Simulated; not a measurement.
# Stress against strain in BAs

```
CELL_PARAMETERS angstrom
0.00000 2.38850 2.38850
2.38850 0.00000 2.38850
2.38850 2.38850 0.00000
ATOMIC_POSITIONS crystal
B 0.00000 0.00000 0.00000
As 0.75000 0.75000 0.75000
```

Atom numbers follow the list: B1, As2.

The conventional cell has a = 4.777 Å, b = 4.777 Å, c = 4.777 Å, α = 90.00°, β = 90.00°, γ = 90.00°. B (atom 1) is surrounded by 4 As at 2.07 Å. As (atom 2) is surrounded by 4 B at 2.07 Å.

The geometry is COD entry 9008833, unchecked; take it as a test cell.

Method: DFT, LDA, all-electron LAPW, scalar-relativistic.

Settings: a Γ-centred 15×15×15 k mesh, Fermi–Dirac smearing of 0.03 eV, basis error target 0.25 meV/atom, no spin polarisation.

The strain is applied along the Cartesian axes of the cell as listed (the other components stay zero). Fractional coordinates are held (clamped ions).

σ is the change of stress from the unstrained cell, whose pressure is -3.92 GPa (positive in compression); in σ tension is positive, so slopes are stress–strain coefficients at that pressure.

Only quantities that a quadratic follows smoothly over the whole series are listed; rougher ones are left out.

```
εxx = εyy  σzz (GPa)  σxx (GPa)
  -0.0300      -4.36     -11.38
  -0.0200      -2.74      -7.25
   0.0000       0.00       0.00
   0.0100       1.16       3.16
   0.0200       2.18       6.05
   0.0300       3.10       8.67
```

Fit the series and read off the stiffness at zero strain.

Least-squares fits y = p0 + p1 x + p2 x² to the rows give σzz (GPa): p1 = 124, p2 = -700; σxx (GPa): p1 = 334, p2 = -1500. So 2 C12 = 124 GPa and C11 + C12 = 334 GPa.

One run, at εxx = εyy = -0.0100, is withheld. Predict its row.

The fits give -1.31, -3.49; the run gave -1.30, -3.46.

Time and hardware: 7 timed runs behind this (inputs of 2 atoms) needed 22 to 77 s of wall time each (median 74 s), on one thread of Arm Neoverse V2 or Intel Xeon 6975P-C (Granite Rapids). Launch command: `dft run input.yaml --threads 1 --pin off --max-ram 3072MiB --backend cpu --events-out ev --progress --plain --runs-dir out`. The hosts were shared, and the program was a development build.
